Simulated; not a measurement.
# CrBr2 (C2/m): further runs, part 2 of 3

Earlier steps stand in the parts before.

## Step 3: Band structure, r2SCAN50, collinear spin, ferromagnetic start

Input file input.yaml:

```yaml
crystal:
  lattice:
    - [3.744669, -1.831055, 0.0]
    - [3.744669, 1.831055, 0.0]
    - [-0.726847, 0.0, 6.465946]
  atoms:
    - { symbol: Br, position: [0.354226, 0.354226, 0.766772] }
    - { symbol: Br, position: [0.645774, 0.645774, 0.233228] }
    - { symbol: Cr, position: [0.0, 0.0, 0.0], spin: 3.0 }
hamiltonian:
  xc: r2scan50
  pseudopotentials: { kind: paw }
magnetization:
  spin_polarized: true
kpoints:
  mp_grid: { grid: [4, 4, 2] }
  band_path:
    path:
      - [[0.0, 0.0, 0.0], [0.5, 0.5, -1.0], [0.2559346213, 0.2559346213, -1.3555755693], [0.5, 0.5, -0.5], [0.6972530148, 0.3027469852, -0.5]]
      - [[0.3027469852, -0.3027469852, 0.5], [0.0, 0.0, 0.5], [0.7440653787, 0.7440653787, 0.3555755693]]
      - [[0.5, 0.5, -1.0], [0.6248424556, 0.3751575444, -1.0]]
      - [[0.3751575444, -0.3751575444, 0.0], [0.0, 0.0, 0.0], [0.5, 0.0, -0.5]]
      - [[0.5, 0.0, 0.0], [0.0, 0.0, 0.0]]
    npoints: 4
scf:
  occupations: { method: fermi_dirac, width: 0.05 }
  n_extra_bands: 7
output:
  forces: true
  stress: true
  eigenvalues: true
  fatbands: false
```

Potentials or basis: built-in PAW.

The run is started by

```sh
$ dft run input.yaml --threads 2 --pin off --max-ram 5632MiB --backend cpu --events-out ev --progress --plain --runs-dir out
```

The program printed:

```text
Warning: output.stress: scf.convergence.dr2_threshold = 1e-7 eV (the SCF's general default) is looser than the 3e-10 eV advised for a printed stress (1e-10 eV for each atom of the cell: 3). What an SCF threshold leaves in a stress goes as its square root, and in the free energy as the threshold itself, and one threshold admits the most on a small cell: of the crystals measured, under no hybrid functional and no lock of the moments, on runs that ended without the residual-converged pass, on stresses that held no estimate of that error, the worst erred by over 100 MPa in a component at 1e-7 eV an atom and by under 5 at 1e-10. Set scf.convergence.dr2_threshold to 3e-10 eV or tighter. The threshold is an SCF's pass mark: one that does not reach it within its budget of iterations ends unconverged, or closes short of it on a stop that the run arms, and scf.convergence.dr2_threshold's page says what that costs each kind of run
Warning: output.stress: scf.exx.energy_threshold = 1e-6 eV is looser than the 3e-8 eV advised for a stress under a hybrid functional (1e-8 eV for each atom of the cell: 3). Every SCF of the exchange loop can meet its threshold on dr2 while the loop round them stops early: no threshold on dr2 bounds what that leaves in the stress. Set scf.exx.energy_threshold to 3e-8 eV or tighter. The threshold is the loop's pass mark: a loop that does not reach it within its budget of cycles ends unconverged, and scf.exx.energy_threshold's page has the law
Warning: RAYON_NUM_THREADS=2 ignored (pool sized by the plan → 2); use --threads N
scf.n_extra_bands = 7 over 14 filled bands (N_el = 28.0): the run solves 21 bands
Engine: dft, x86_64-unknown-linux-gnu
Pseudopotentials: kind: paw
Pseudopotential: Br, paw, valence charge 7, recommended cutoff 500 eV (meta_gga), Br.paw
Pseudopotential: Cr, paw, valence charge 14, recommended cutoff 500 eV (meta_gga), Cr.paw
Functional definition: r2SCAN50
  parameter a = 0.5
  parameter k0 = 0.174
  parameter k1 = 0.065
  parameter a1 = 4.9479
  exchange = (1 - a)*r2scan_x(k0 = k0, k1 = k1, a1 = a1) + a*exact_x
  correlation = r2scan_c
Crystal: 3 atoms, lattice volume = 88.670 Å³
Basis set: ecut = 500 eV, 2259 PW (Γ), exchange–correlation on 128×128×192 points (64 copies of the dense FFT grid, shifted against one another)
Bands: 21, of which v1, the nominal top of the filled ones, is band 14 counted from 1 (13 counted from 0)
Symmetry: 4 space group operations
Space group: C2/m (ITA 12), of the structure as read, at distance tolerance 4.5e-5 Å
Magnetic group: BNS 12.58 (UNI 65), of the structure as read, at distance tolerance 4.5e-5 Å
k-points: 14 of 32
Non-local potential: Br, projectors of the file, l = 0: 2, l = 1: 2, l = 2: 2
Non-local potential: Cr, projectors of the file, l = 0: 3, l = 1: 2, l = 2: 3, l = 3: 1
PAW form: soft (Blöchl's): semilocal exchange-correlation on the pseudo side does not see the compensation charge
PAW frozen core: Br, regenerated for the run's functional, and the local potential with it (the file was generated under x = pbe(κ = 0.804, μ = 0.2195149727645171), c = pbe(β = 0.06672455060314922))
PAW frozen core: Cr, regenerated for the run's functional, and the local potential with it (the file was generated under x = pbe(κ = 0.804, μ = 0.2195149727645171), c = pbe(β = 0.06672455060314922))
PAW one-centre angular grid: Br, 302 points (default); XC on 160 Gauss nodes
PAW one-centre angular grid: Cr, 590 points (default); XC on 160 Gauss nodes
Initial density: superposition of atomic densities (chi_scale 0.1, normalization cell, long waves kept (reshape's long-wave potential 0.18 eV rms))
Starting moments: Σ|m| = 3 μB on 1 of 3 sites
Initial wavefunctions: pseudopotential atomic-orbital guess
Functional: x = r2scan, c = r2scan; τ floored in thin density (d = 2e-4 eV/Å³), warm-up for x = 0.5 r2scan + 0.5 exact, c = r2scan; τ floored in thin density (d = 2e-4 eV/Å³)
iter 1 solved again at ethr=3.33e-2 eV; its pass at ethr=1.00e-1 eV (dr2=9.31e0 eV) is discarded
SCF iter   1: F=—  HF=-8971.604327 eV  |F-HF|=—  |Δ(HF+E_count)|=         —  Δρ=6.93e-2 (↑6.93e-2 ↓2.08e-2)  dr2=9.31e0  dr2_τ=6.06e-2  dr2_m=9.31e-1  M=4.000 μB ∫|m|=4.287 μB  β_m=1.00  ethr=3.33e-2  ⟨swp⟩=2.2  Hψ=3079  notcnv=0
preconditioner: auto → none  [insulator: Δε(μ)=0.379 eV  Ē_g=9.842 eV  σ=0.050 eV  W_gap=0.95  n_scr=22 (ndim 8)  ℏωp=17.6 eV  f_vac=0.077  D(μ)=0.11/eV (n_scr^D=0)]
SCF iter   2: F=—  HF=-8971.032817 eV  |F-HF|=—  |Δ(HF+E_count)|=   5.72e-1  Δρ=3.67e-2 (↑3.67e-2 ↓1.20e-2)  dr2=2.08e0  dr2_τ=3.24e-2  dr2_m=1.66e-1  M=4.000 μB ∫|m|=4.109 μB  β_m=0.30  ethr=3.33e-2  ⟨swp⟩=4.4  Hψ=1557  notcnv=0  defer=8
iter 3 solved again at ethr=5.72e-4 eV; its pass at ethr=7.43e-3 eV (dr2=1.60e-1 eV) is discarded
SCF iter   3: F=—  HF=-8971.025588 eV  |F-HF|=—  |Δ(HF+E_count)|=   7.23e-3  Δρ=1.38e-2 (↑1.38e-2 ↓6.26e-3)  dr2=1.56e-1  dr2_τ=4.04e-3  dr2_m=2.20e-2  M=4.000 μB ∫|m|=4.175 μB  β_m=1.00  ethr=5.72e-4  ⟨swp⟩=3.2  Hψ=2675  notcnv=0  defer=5
SCF iter   4: F=—  HF=-8971.304006 eV  |F-HF|=—  |Δ(HF+E_count)|=   2.78e-1  Δρ=9.91e-3 (↑9.91e-3 ↓2.79e-3)  dr2=1.74e-1  dr2_τ=1.80e-3  dr2_m=1.17e-2  M=4.000 μB ∫|m|=4.250 μB  β_m=1.00  ethr=5.56e-4  ⟨swp⟩=4.8  Hψ=1838  notcnv=0  defer=2
[... 51 lines left out ...]
SCF iter   7: F=—  HF=-8968.000227 eV  |F-HF|=—  |Δ(HF+E_count)|=   6.04e-9  Δρ=5.92e-7 (↑5.92e-7 ↓1.84e-7)  dr2=7.37e-10  dr2_τ=5.97e-12  dr2_m=6.92e-11  M=4.000 μB ∫|m|=4.164 μB  β_m=0.98  ethr=2.13e-12  ⟨swp⟩=4.6  Hψ=1510  notcnv=0  defer=2
SCF iter   8: F=-8968.000227 eV  HF=-8968.000227 eV  |F-HF|=1.46e-11  |Δ(HF+E_count)|=   3.62e-9  Δρ=2.48e-7 (↑2.48e-7 ↓1.35e-7)  dr2=8.71e-11  dr2_τ=1.75e-12  dr2_m=2.45e-11  M=4.000 μB ∫|m|=4.164 μB  ethr=1.28e-12 (applied; sched 1.00e-12)  ⟨swp⟩=4.7  Hψ=1585  notcnv=0
SCF 4 converged in 8 iterations: F = -8968.000227 eV  dr2 = 8.71e-11
  Residual-converged pass: ⟨swp⟩=2.9  Hψ=1020  notcnv=0  max |occ|·‖R‖ = 2.7e-7 eV (tolerance 2.7e-7 eV)  dr2=8.73e-11  dr2_τ=1.75e-12  dr2_m=2.45e-11  dr2_onsite=1.73e-11  max |Δocc| = 0.0e0
hybrid outer 3: dexx = +8.452e-7 eV, tail = 2.89e-8 eV, Δε = 1.79e-3 eV (about 5.64e-4 eV left of the loop's levels), ΔF = 3.70e-4 eV/Å (tail 7.44e-4)
NSCF: frozen V_eff on 45 k-points
this state was not tested for a lower state beside it, because the functional holds exact exchange (a hybrid, or Hartree-Fock), whose exchange loop this test does not read (fock_operator); the stability check (scf.self_checks: high) cannot read this state: a pseudopotential is PAW: the check reads norm-conserving sets alone
hybrid SCF converged: 3 outer / 24 inner (+12 warm-up), last move |dexx| = 8.45e-7 eV, tail = 2.89e-8 eV
Magnetization: 4.0000 μB (16.0000 up, 12.0000 down)
Absolute magnetization: 4.1618 μB (∫|ρ↑−ρ↓|, with the PAW one-centre terms)
Spin contamination: 0.0179 ħ² per cell (⟨S²⟩ above its minimum at these occupations)
Per-site moments (μB) at R_I (Å): [(-0.011012422993166824, 1.0498472339457958), (-0.011012422993167386, 1.049847233945796), (3.6304925908782972, 1.0498472339457958)]
Free energy (F): -8968.000227 eV
Frozen-core exchange: fock
Harris-Foulkes:  -8968.000227 eV  (|F-HF|=1.46e-11)
Internal energy: -8968.000227 eV  (E = F + TS)
E sigma→0 (E₀):  -8968.000227 eV
Fermi energy:    4.473683 eV
--- Per-component energies (eV) ---
  E_band       = -522.166722
  E_kinetic    = 607.391901
  E_local      = -3151.494929  (includes V_loc(G=0)·N_el)
  E_nonlocal   = 227.892519
  E_hartree    = 1296.910170
  E_xc         = -341.796740
  E_vxc        = -219.904888  (∫ρ·V_xc dr)
  E_exx        = -191.931991  (= α·E_x^exact, valence–valence)
  E_paw        = -5849.714354  (= ΣΔE_a)
  E_vpaw       = -203.427276  (= ΣTr[D̂ρ^β])
  E_aug_tail   = 0.000224  (compensation charges beyond the density's cutoff)
  E_vtau       = 7.419510  (kinetic-family band-sum trace: ∫τ·v_τ [+ j·A + Jᵃ·Aᵃ] dr)
  E_ewald      = -1563.336315
  E_core_change = -1.920713  (= ΣΔE_core)
  E_smearing   = -0.000000  (= −TS)
  E_closure    = -0.000000  (closes the sum)
  Σ components = -8968.000227   (vs F -8968.000227, Δ=0.00e0)
--- Forces (eV/Å), atoms counted from 1 ---
  atom   1  Br    -0.09950432     0.00000000     0.04016689
  atom   2  Br     0.09950432     0.00000000    -0.04016689
  atom   3  Cr     0.00000000     0.00000000     0.00000000
  max |Σ_I F_I| component: 1.39e-17 eV/Å
--- Stress (GPa, compression-positive) ---
       -0.805723       0.000000       0.582360
        0.000000       0.328994       0.000000
        0.582365       0.000000      -0.153767
  P = ⅓ Tr σ = -0.2102 GPa (-2.102 kbar)
--- Band table (eV; the first three rows and the last of 28) ---
  k-point 0 ↑: bands = ["-81.4081", "-49.8470", "-49.4304", "-49.4282", "-16.1289", "-15.3812", "-4.3585", "-3.0285", "-2.1564", "-1.8034", "-1.2638", "-1.1713", "-0.2795", "-0.0996", "-0.0380", "0.7213", "8.6115", "8.6655", "9.8395", "12.9502", "14.8630"]
  k-point 1 ↑: bands = ["-81.4081", "-49.8470", "-49.4303", "-49.4282", "-16.0212", "-15.5151", "-3.9870", "-2.9663", "-2.0256", "-1.7952", "-1.2274", "-1.2044", "-0.9626", "-0.3339", "-0.1706", "0.7896", "8.7254", "9.9008", "10.1484", "12.4587", "13.8117"]
  k-point 2 ↑: bands = ["-81.4078", "-49.8469", "-49.4342", "-49.4294", "-15.7945", "-15.2863", "-3.6764", "-3.1052", "-2.7549", "-2.2814", "-2.0303", "-1.3373", "-1.0999", "-0.4663", "-0.1277", "0.5203", "8.4479", "10.4962", "11.0490", "12.6427", "13.5429"]
  k-point 13 ↓: bands = ["-75.3174", "-43.0618", "-43.0610", "-41.5745", "-15.6901", "-15.4004", "-3.5766", "-2.9323", "-1.0671", "-0.9953", "-0.6118", "-0.5149", "9.1458", "10.6637", "10.7914", "11.1343", "11.8020", "12.0363", "12.1531", "13.1090", "15.1490"]
```

Run time: 12 min. Hardware: 2 threads of Intel Xeon Platinum 8488C (Sapphire Rapids), shared host; peak memory 1.6 GiB.

What came out:

```yaml
Free_energy: -8968.0002 eV
Pressure: -0.2 GPa
Largest_force: 0.107 eV/Å
Band_gap_on_the_k_mesh: 7.42 eV, indirect (least direct gap 7.81 eV)
Band_gap_along_the_path: 7.42 eV, indirect (least direct gap 7.50 eV)
Net_moment: 4.00 μB per cell
Absolute_moment: 4.16 μB per cell
Site_moments: Br -0.01; Cr +3.63 μB
```

Forces on the atoms (eV/Å):
```
Br  -0.100  0.000  0.040
Br   0.100  0.000 -0.040
Cr   0.000  0.000  0.000
```

Levels at the corners of the path, in eV from the valence-band top:
Spin up:
| point | band 12 | band 13 | band 14 | band 15 | band 16 | band 17 | band 18 | band 19 | band 20 | band 21 |
| --- | --- | --- | --- | --- | --- | --- | --- | --- | --- | --- |
| Γ | -1.96 | -1.07 | -0.89 | -0.83 | -0.07 | 7.82 | 7.88 | 9.05 | 12.16 | 14.07 |
| Y | -2.12 | -1.99 | -1.91 | -1.50 | -0.36 | 7.95 | 10.43 | 10.64 | 11.98 | 12.48 |
| F | -2.16 | -1.23 | -1.10 | -1.07 | -0.75 | 7.81 | 9.64 | 10.80 | 11.27 | 12.27 |
| L | -2.05 | -1.91 | -1.38 | -1.30 | -0.21 | 7.79 | 9.52 | 9.62 | 11.89 | 13.04 |
| I | -2.39 | -2.35 | -1.96 | -1.37 | -0.40 | 8.16 | 10.45 | 10.50 | 12.22 | 12.40 |
| I1 | -2.39 | -2.35 | -1.96 | -1.37 | -0.40 | 8.16 | 10.45 | 10.50 | 12.22 | 12.40 |
| Z | -1.99 | -1.75 | -1.12 | -0.96 | 0.00 | 7.94 | 9.11 | 9.36 | 11.67 | 13.02 |
| F1 | -2.16 | -1.23 | -1.10 | -1.07 | -0.75 | 7.81 | 9.64 | 10.80 | 11.27 | 12.27 |
| Y | -2.12 | -1.99 | -1.91 | -1.50 | -0.36 | 7.95 | 10.43 | 10.64 | 11.98 | 12.48 |
| X1 | -2.12 | -2.03 | -1.74 | -1.72 | -0.56 | 7.43 | 10.57 | 11.32 | 12.25 | 13.41 |
| X | -2.12 | -2.03 | -1.74 | -1.72 | -0.56 | 7.43 | 10.57 | 11.32 | 12.25 | 13.41 |
| Γ | -1.96 | -1.07 | -0.89 | -0.83 | -0.07 | 7.82 | 7.88 | 9.05 | 12.16 | 14.07 |
| N | -2.62 | -2.02 | -1.93 | -1.57 | -0.20 | 8.18 | 9.39 | 9.47 | 12.19 | 12.30 |
| M | -2.65 | -2.12 | -1.87 | -1.74 | -0.05 | 8.07 | 9.53 | 9.67 | 11.24 | 12.63 |
| Γ | -1.96 | -1.07 | -0.89 | -0.83 | -0.07 | 7.82 | 7.88 | 9.05 | 12.16 | 14.07 |
Spin down:
```
point  band 10  band 11  band 12  band 13  band 14  band 15
    Γ    -0.94    -0.94    -0.84     7.84     8.92     9.61
    Y    -2.09    -1.75    -1.52     8.29    10.19    10.94
    F    -1.81    -1.17    -1.11     8.55     9.97    10.03
    L    -1.78    -1.40    -1.30     8.36     9.87    10.00
    I    -2.56    -1.70    -1.37     9.71     9.86    10.53
   I1    -2.56    -1.70    -1.37     9.71     9.86    10.53
    Z    -1.78    -1.01    -1.01     8.48     9.16     9.65
   F1    -1.81    -1.17    -1.11     8.55     9.97    10.03
    Y    -2.09    -1.75    -1.52     8.29    10.19    10.94
   X1    -2.56    -1.95    -1.90     9.62     9.71    10.19
    X    -2.56    -1.95    -1.90     9.62     9.71    10.19
    Γ    -0.94    -0.94    -0.84     7.84     8.92     9.61
    N    -1.92    -1.83    -1.41     8.70     9.88     9.90
    M    -1.80    -1.74    -1.70     8.45     9.79    10.08
    Γ    -0.94    -0.94    -0.84     7.84     8.92     9.61
```

Caveat: the k mesh is coarse (spacing up to 0.49 Å⁻¹), so the values aren't converged, least of all with exact exchange; the magnetic or orbital state may not be the lowest; the PAW data sets come from PBE, with cores solved anew for the run's functional, which leaves a small shift of forces and pressure; the thresholds are loose for stress.

(Continued in part 3 of 3.)
